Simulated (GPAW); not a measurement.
# CuO (P4/mmm) in GPAW: single point with LDA

Aim: the single point of CuO with LDA.

Program: GPAW 26.7.0. These are calculated values, not measurements. Logs are shortened: lines on timing, memory, paths and dates and some standing lists are left out, and cuts for length are marked. The log counts tension as positive stress, the text compression.

### Step 1. The structure

It takes space group P4/mmm (No. 123, tetragonal). Conventional cell: a = 4.161 Å, b = 4.161 Å, c = 3.888 Å, α = 90.00°, β = 90.00°, γ = 90.00°. Around Cu (site symmetry mmm) lie 4 O at 1.94 to 2.08 Å. Cu (site symmetry 4/mmm) is surrounded by 6 O at 1.94 to 2.08 Å. Around O (site symmetry 4/mmm) lie 6 Cu at 1.94 to 2.08 Å. O (site symmetry mmm) has 4 Cu at 1.94 to 2.08 Å as nearest neighbours.

Measurements of this composition are mostly on another form, of space group No. 15.

### Step 2. Single point, LDA

run.py reads:

```python
from ase import Atoms
from ase.dft.bandgap import bandgap
from ase.io import write
from ase.units import GPa
from gpaw import GPAW, PW

atoms = Atoms(['Cu', 'Cu', 'Cu', 'O', 'O', 'O'],
              cell=[[4.160937, 0.0, 0.0],
                    [0.0, 4.160937, 0.0],
                    [0.0, 0.0, 3.887643]],
              scaled_positions=[[0.5, 0.0, 0.5],
                                [0.0, 0.5, 0.5],
                                [0.0, 0.0, 0.0],
                                [0.0, 0.0, 0.5],
                                [0.5, 0.0, 0.0],
                                [0.0, 0.5, 0.0]],
              pbc=True)

calc = GPAW(mode=PW(600),
            xc='LDA',
            kpts={'size': (5, 5, 6), 'gamma': True},
            occupations={'name': 'fermi-dirac', 'width': 0.05},
            nbands=47,
            maxiter=120,
            txt='gpaw.txt')
atoms.calc = calc
energy = atoms.get_potential_energy()
forces = atoms.get_forces()
stress = atoms.get_stress()
calc.write('gs.gpw')
write('result.traj', atoms)
print(f'Energy: {energy:.6f} eV')
print('Forces (eV/A):')
print(forces.round(4))
print('Stress (GPa):', (stress / GPa).round(3))
print('Fermi level:', round(calc.get_fermi_level(), 4), 'eV')
print(f'Gap: {bandgap(calc)[0]:.4f} eV, direct: {bandgap(calc, direct=True)[0]:.4f} eV')
```

Potentials or basis: the program's PAW data sets (release 1.2.1) made for this functional, pw.

Started as:

```bash
$ OMP_NUM_THREADS=1 python run.py
```

gpaw.txt:

```text
__  _  _
 | _ |_)|_||  |
 |__||  | ||/\| - 26.7.0

Input parameters:
  mode=PW(ecut=600.0),
  kpts=MonkhorstPack(size=(5, 5, 6), gamma=True),
  maxiter=120,
  nbands=47,
  occupations=Occupations(name='fermi-dirac', width=0.05),
  xc=XC(name='LDA')

Diagonalizing LCAO Hamiltonian
Converting LCAO to pw mode
    .---------.
   /|         |
  / |         |
 *  |         |
 | Cu         |
 O  .-Cu------.
 | O         /
 |/         /
 Cu---O----*

Atoms  # Å, Bohr magnetons
|   | symbol |        x |        y |        z |    initial magnetic moments |
|---|--------|----------|----------|----------|-----------------------------|
| 0 |     Cu | 2.080468 | 0.000000 | 1.943822 | ( 0.0000,  0.0000,  0.0000) |
| 1 |     Cu | 0.000000 | 2.080468 | 1.943822 | ( 0.0000,  0.0000,  0.0000) |
| 2 |     Cu | 0.000000 | 0.000000 | 0.000000 | ( 0.0000,  0.0000,  0.0000) |
| 3 |      O | 0.000000 | 0.000000 | 1.943822 | ( 0.0000,  0.0000,  0.0000) |
| 4 |      O | 2.080468 | 0.000000 | 0.000000 | ( 0.0000,  0.0000,  0.0000) |
| 5 |      O | 0.000000 | 2.080468 | 0.000000 | ( 0.0000,  0.0000,  0.0000) |

Unit cell  # Å
| periodic |        x |        y |        z |  lengths |    angles |
|----------|----------|----------|----------|----------|-----------|
|      yes | 4.160937 | 0.000000 | 0.000000 | 4.160937 | 90.000000 |
|      yes | 0.000000 | 4.160937 | 0.000000 | 4.160937 | 90.000000 |
|      yes | 0.000000 | 0.000000 | 3.887643 | 3.887643 | 90.000000 |

Number of symmetries: 16
Symmetry operations  # r_c * U_cc + t_c -> r_c
|    | kind |            matrix            |
|----|------|------------------------------|
|  0 |  E   |  1, 0, 0,  0, 1, 0,  0, 0, 1 |
|  1 |  σ   |  1, 0, 0,  0, 1, 0,  0, 0,-1 |
|  2 |  σ   |  1, 0, 0,  0,-1, 0,  0, 0, 1 |
|  3 |  C2  |  1, 0, 0,  0,-1, 0,  0, 0,-1 |
|  4 |  σ   |  0, 1, 0,  1, 0, 0,  0, 0, 1 |
|  5 |  C2  |  0, 1, 0,  1, 0, 0,  0, 0,-1 |
|  6 |  C4  |  0, 1, 0, -1, 0, 0,  0, 0, 1 |
|  7 |  S4  |  0, 1, 0, -1, 0, 0,  0, 0,-1 |
|  8 |  C4  |  0,-1, 0,  1, 0, 0,  0, 0, 1 |
|  9 |  S4  |  0,-1, 0,  1, 0, 0,  0, 0,-1 |
| 10 |  σ   |  0,-1, 0, -1, 0, 0,  0, 0, 1 |
| 11 |  C2  |  0,-1, 0, -1, 0, 0,  0, 0,-1 |
| 12 |  σ   | -1, 0, 0,  0, 1, 0,  0, 0, 1 |
| 13 |  C2  | -1, 0, 0,  0, 1, 0,  0, 0,-1 |
| 14 |  C2  | -1, 0, 0,  0,-1, 0,  0, 0, 1 |
| 15 |  i   | -1, 0, 0,  0,-1, 0,  0, 0,-1 |

BZ-sampling:
  Number of BZ points: 150
  Number of IBZ points: 24

  Monkhorst-Pack size: [5, 5, 6]
  Monkhorst-Pack shift: [0.0, 0.0, 0.08333333333333333]

K-points  # in reciprocal-cell coordinates
|     |                                coordinates |     weight |
|-----|--------------------------------------------|------------|
|   0 | (  0.00000000,   0.00000000,   0.00000000) | 0.00666667 |
|   1 | (  0.00000000,   0.00000000,   0.16666667) | 0.01333333 |
|   2 | (  0.00000000,   0.00000000,   0.33333333) | 0.01333333 |
|   3 | (  0.00000000,   0.00000000,   0.50000000) | 0.00666667 |
|   4 | (  0.20000000,   0.00000000,   0.00000000) | 0.02666667 |
|   5 | (  0.20000000,   0.00000000,   0.16666667) | 0.05333333 |
|   6 | (  0.20000000,   0.00000000,   0.33333333) | 0.05333333 |
|   7 | (  0.20000000,   0.00000000,   0.50000000) | 0.02666667 |
|   8 | (  0.20000000,   0.20000000,   0.00000000) | 0.02666667 |
|   9 | (  0.20000000,   0.20000000,   0.16666667) | 0.05333333 |
| ... |                                            |            |
|  23 | (  0.40000000,   0.40000000,   0.50000000) | 0.02666667 |

Plane wave coefficients: 2280
Cutoff: 600.0 eV

Spin-components: 1 (collinear spins)
Bands:           47
Projectors:      33
Spin-degeneracy: 2
Datatype:        complex128

Parallelization:
  kpt:    1
  domain: 1
  band:   1

Density:
  Valence electrons: 51.0
  Components: 1
  Grid points: [24 24 24]
  Charge: 0.0  # |e|

Potential:
  Grid points: [24 24 24]

species:
  Cu:
    name:    Copper
    Z:       29.0
    valence: 11
    core:    18
    charge:  0.0  # [|e|]
    compensation charges:
      type: gauss
      rc: 0.33  # [Å]
      lmax: 2
    cutoffs:
      filter: 2.06  # [Å]
      core: 2.43  # [Å]
    projectors
    | kind |    occ | energy [eV] | rcut [Å] |
    |------|--------|-------------|----------|
    |   4s |  1.000 |      -4.857 |    1.164 |
    |   4p |  0.000 |      -0.783 |    1.164 |
    |   3d | 10.000 |      -5.324 |    1.058 |
    |    s |        |      22.354 |    1.164 |
    |    p |        |      26.429 |    1.164 |
    |    d |        |      21.887 |    1.058 |

    Using partial waves for Cu as LCAO basis

  O:
    name:    Oxygen
    Z:       8.0
    valence: 6
    core:    2
    charge:  0.0  # [|e|]
    compensation charges:
      type: gauss
      rc: 0.21  # [Å]
      lmax: 2
    cutoffs:
      filter: 1.17  # [Å]
      core: 0.83  # [Å]
    projectors
    | kind |    occ | energy [eV] | rcut [Å] |
    |------|--------|-------------|----------|
    |   2s |  2.000 |     -23.752 |    0.688 |
    |   2p |  4.000 |      -9.195 |    0.598 |
    |    s |        |       3.459 |    0.688 |
    |    p |        |      18.016 |    0.598 |
    |    d |        |       0.000 |    0.619 |

    Using partial waves for O as LCAO basis

Reference energy: -140937.015347  # eV

eigensolver:
  PPCG
  Converge bands: occupied
  niter=2

density mixing:
  MSR1-Mixer
  Pratt-step length: 0.05
  Maximum mixing coefficient: 0.75
  Old densities: 10
  SVD Regularization: 0.005
  Good broyden scale: 1.0
  Trust region scale: 1.0
  Backstep threshold: 4.0
  History deletion threshold: 6.0
  Fourier metric: weight=20.0, sigma=0.015

occupation numbers:
  Fermi-Dirac:
    width: 0.0500  # eV

poisson solver:
  ecut: 4800.0  # eV

xc functional:
  name: None

convergence criteria:
- Maximum [total energy] change in last 3 cyles: 0.0005 eV / valence electron
- Maximum integral of absolute [dens]ity change: 0.0001 electrons / valence electron
- Maximum integral of absolute [eigenst]ate change: 4e-08 eV^2 / valence electron
maximum number of iterations: 120

SCF iterations
|iter     | |      energy | eigst |  dens |
|---------|-|-------------|-------|-------|
|iter:   1| |  -42.773849 | +0.33 |       |
|iter:   2| |  -39.020361 | -1.31 | -0.89 |
|iter:   3| |  -33.750274 | -0.77 | -0.98 |
|iter:   4| |  -33.577672 | -1.98 | -1.45 |
|iter:   5| |  -33.418047 | -2.58 | -1.49 |
|iter:   6| |  -33.277051 | -3.17 | -1.55 |
|iter:   7| |  -33.233402 | -3.64 | -1.82 |
|iter:   8| |  -33.213096 | -3.85 | -2.14 |
|iter:   9| |  -33.211562c| -4.55 | -2.58 |
|iter:  10| |  -33.211278c| -5.15 | -2.95 |
|iter:  11| |  -33.211260c| -6.04 | -3.40 |
|iter:  12| |  -33.211255c| -7.75c| -4.13c|

Converged in 12 steps
Energy contributions relative to reference atoms: (reference = -140937.015347)

Energy contributions:
  Kinetic:          -8.838432
  Coulomb:           0.495193
  Zero:              0.486257
  External:          0.000000
  Xc:              -25.325424
  Entropy:          -0.057698
  Spinorbit:         0.000000
  ----------------------------
  Free energy:     -33.240104
  Extrapolated:    -33.211255

dipole moment: (-41.484592, -41.484592, -30.329907)  # |e|*Ang

Fermi level: 4.406
Eigenvalues  # (at kpt = [0.000, 0.000, 0.000])
| band index |      eig [eV] | occ [0-2] |
|------------|---------------|-----------|
|          0 |       -15.014 |     2.000 |
|        ... |               |           |
|         19 |         2.602 |     2.000 |
|         20 |         2.700 |     2.000 |
|         21 |         2.700 |     2.000 |
|         22 |         2.889 |     2.000 |
|         23 |         2.910 |     2.000 |
|         24 |         2.974 |     2.000 |
[... 8 lines left out ...]
|         33 |        16.026 |     0.000 |
|         34 |        17.724 |     0.000 |
|        ... |               |           |
|         46 |        26.070 |     0.000 |

No gap
No difference between direct/indirect transitions

Forces  # eV/Ang
|        x |        y |       z |
|----------|----------|---------|
|  0.00000 | -0.00000 | 0.00000 |  # Cu   0
| -0.00000 |  0.00000 | 0.00000 |  # Cu   1
|  0.00000 |  0.00000 | 0.00000 |  # Cu   2
|  0.00000 |  0.00000 | 0.00000 |  # O    3
|  0.00000 |  0.00000 | 0.00000 |  # O    4
|  0.00000 |  0.00000 | 0.00000 |  # O    5

Stress tensor  # eV/Ang^3
|        x |        y |        z |
|----------|----------|----------|
| 0.072989 | 0.000000 | 0.000000 |
| 0.000000 | 0.072989 | 0.000000 |
| 0.000000 | 0.000000 | 0.109463 |

# Writing to gs.gpw (mode='')
```

Wall time 64 s (1 thread of Arm Neoverse V1, shared host); peak memory 0.2 GiB.

Results:

```yaml
Free_energy: -33.2401 eV
Pressure: -13.6 GPa
Band_gap_on_the_k_mesh: none (metal or under the smearing width)
```

Stress tensor (GPa, compression positive):
```
-11.69   0.00   0.00
  0.00 -11.69   0.00
  0.00   0.00 -17.54
```

Caveat: with this Cu data set, volumes or pressures lay over 1.5 % or 2 GPa off other programs in two to four cells of ten; the cutoff is short for stress and forces, so pressures can be off by a GPa or more; an odd number of electrons without spin polarisation forces a metal; a magnetic or distorted state may lie lower; the run has no spin polarisation; semilocal functionals often make such compounds metallic where correlation or magnetic order opens a gap, which also shifts bond lengths.
